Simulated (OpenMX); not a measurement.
## LiF (Griceite): equation of state with LDA

LiF (Griceite):

```
CELL_PARAMETERS angstrom
0.00000 2.01400 2.01400
2.01400 0.00000 2.01400
2.01400 2.01400 0.00000
ATOMIC_POSITIONS crystal
F 0.50000 0.50000 0.50000
Li 0.00000 0.00000 0.00000
```

* Program: OpenMX 3.8.5
* Task: equation of state
* Functional: LDA
* Potentials or basis: OpenMX 2013 LDA set, F6.0-s2p2d1, Li8.0-s3p2, fixed grid of 28 × 28 × 28 points
* k mesh: 11 × 11 × 11
* Occupations: fermi-dirac, width 0.05 eV
* Spin: no spin polarisation

- Equilibrium volume: 7.60 Å³/atom (rough: see the caveat)
- Bulk modulus: 87 GPa (rough)

Energy against volume, from the lowest point:
| volume (Å³/atom) | energy (meV/atom) |
| --- | --- |
| 7.679 | 0.00 |
| 7.842 | 1.71 |
| 8.006 | 5.07 |
| 8.169 | 9.79 |
| 8.333 | 15.81 |
| 8.496 | 22.89 |
| 8.659 | 31.01 |

Caveat: the minimum lies near or beyond the end of the volumes run; volumes in these bases differ from converged ones by about 1 %, for some elements by several; the basis of atomic orbitals isn't converged, which shifts pressures, moduli and gaps.
